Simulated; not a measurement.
## MnRh: from pressures at one cell to lattice constants

```cif
data_structure
_symmetry_space_group_name_H-M 'Pm-3m'
_symmetry_Int_Tables_number 221
_cell_length_a 3.0275
_cell_length_b 3.0275
_cell_length_c 3.0275
_cell_angle_alpha 90.000
_cell_angle_beta 90.000
_cell_angle_gamma 90.000
_cell_volume 27.75
loop_
_atom_site_label
_atom_site_type_symbol
_atom_site_symmetry_multiplicity
_atom_site_Wyckoff_symbol
_atom_site_fract_x
_atom_site_fract_y
_atom_site_fract_z
_atom_site_occupancy
Mn1 Mn 1 a 0.00000 0.00000 0.00000 1
Rh1 Rh 1 b 0.50000 0.50000 0.50000 1
```

The runs use the primitive cell with vectors (3.027, 0.000, 0.000), (0.000, 3.027, 0.000), (0.000, 0.000, 3.027) Å, to which the k mesh refers.

Symmetry: Pm-3m, No. 221, cubic system. Conventional cell: a = 3.027 Å, b = 3.027 Å, c = 3.027 Å, α = 90.00°, β = 90.00°, γ = 90.00°. Mn (site symmetry m-3m) is surrounded by 8 Rh at 2.62 Å. Rh (site symmetry m-3m) is surrounded by 8 Mn at 2.62 Å.

Structure from Materials Project entry mp-417 (possibly hypothetical), not relaxed further.

Other magnetic orders may lie lower; this is the state that the run reached.

All-electron LAPW, scalar-relativistic.

Sampling and basis: a Γ-centred 11×11×11 k mesh, Fermi–Dirac smearing of 0.05 eV, basis error target 1 meV/atom, spin-polarised from start moments Mn1 4, Rh2 1 μB.

With PBE, a Birch–Murnaghan fit over five volumes gives V0 = 13.94 Å³/atom, B0 = 183.9 GPa and B0′ = 4.83. At the listed cell (13.87 Å³/atom) the functionals give these pressures:

| functional | P (GPa) |
| --- | --- |
| PBE | 0.83 |
| LDA | -14.13 |
| PBEsol | -7.57 |
| r²SCAN | -0.75 |

Problem. Taking the stiffness at this cell, B = B0 + B0′P = 187.9 GPa, to hold for all functionals, estimate each one's zero-pressure volume for this shape.

Solution. Murnaghan's form from the cell, V0 = V (1 − B0′P/B)^(−1/B0′), gives LDA 13.01, PBEsol 13.37, r²SCAN 13.82 Å³/atom, against 13.94 for PBE; in length, LDA -2.3 %, PBEsol -1.4 %, r²SCAN -0.3 % from PBE. Each functional's own stiffness differs, by 20 to 30 % at times, and the shifts of volume are uncertain by as much.

Problem. A second LDA run at V/V(cell) = 0.96 gives -7.05 GPa. Use both LDA points to improve its estimate.

Solution. The mean modulus over that step is −ΔP/Δln V = 174 GPa. A Murnaghan curve with the same B0′ through both points has B0 = 225 GPa and V0 = 12.88 Å³/atom, which replaces the first estimate of 13.01.

Problem. A second PBEsol run at V/V(cell) = 1.04 gives -13.71 GPa. Use both PBEsol points to improve its estimate.

Solution. The mean modulus over that step is −ΔP/Δln V = 156 GPa. A Murnaghan curve with the same B0′ through both points has B0 = 208 GPa and V0 = 13.33 Å³/atom, which replaces the first estimate of 13.37.

Timing: 10 timed runs behind this (inputs of 2 atoms) took 14 s to 2.6 min of wall time each (median 46 s), on one thread of AMD EPYC 9R45 (Zen 5) or Arm Neoverse N1. Launch command: `dft run input.yaml --threads 1 --pin off --max-ram 3072MiB --backend cpu --events-out ev --progress --plain --runs-dir out`. The hosts were shared, and the program was a development build.
